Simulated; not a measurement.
## MgTe: the effect of functional

MgTe:

```xyz
2
Lattice="0.0000 3.2954 3.2954 3.2954 0.0000 3.2954 3.2954 3.2954 0.0000" Properties=species:S:1:pos:R:3 pbc="T T T"
Te    1.6477    1.6477    1.6477
Mg    0.0000    0.0000    0.0000
```

The cell comes from a database or a generator and needn't be the stable form of this composition.

The cell isn't the ideal one: volume scaled by 1.06.

Alike in all runs:

| Quantity | Value |
| --- | --- |
| Program | unnamed code |
| Task | single point |
| Potentials or basis | all-electron LAPW, scalar-relativistic |
| Basis error allowed | 0.001 eV/atom |
| k mesh | 7 × 7 × 7 |
| Occupations | fermi-dirac, width 0.05 eV |
| Spin | no spin polarisation |

**Question.** One run gave: gap on the mesh 1.94 eV; pressure -3.2 GPa. Which functional did it use?
A. PBEsol
B. r2SCAN
C. LDA

**Answer.** C.

| functional | cutoff | gap on the mesh (eV) | pressure (GPa) |
| --- | --- | --- | --- |
| LDA | 189 eV (chosen from the basis error) | 1.94 | -3.2 |
| PBEsol | 189 eV (chosen from the basis error) | 2.06 | -2.2 |
| r2SCAN | 188 eV (chosen from the basis error) | 2.84 | -1.9 |

Caveats: spin-orbit coupling is left out, which moves the levels of the heavy elements.

Runs at the PBE level aren't shown here.

Wall-clock times with 2 atoms in the input: LDA single point, 16 s; PBEsol single point, 18 s; r2SCAN single point, 23 s. They ran on one thread of Intel Xeon at 2.5 GHz (Skylake/Cascade Lake). This isn't a like-for-like benchmark. The hosts were shared with other jobs. The program was a development build.
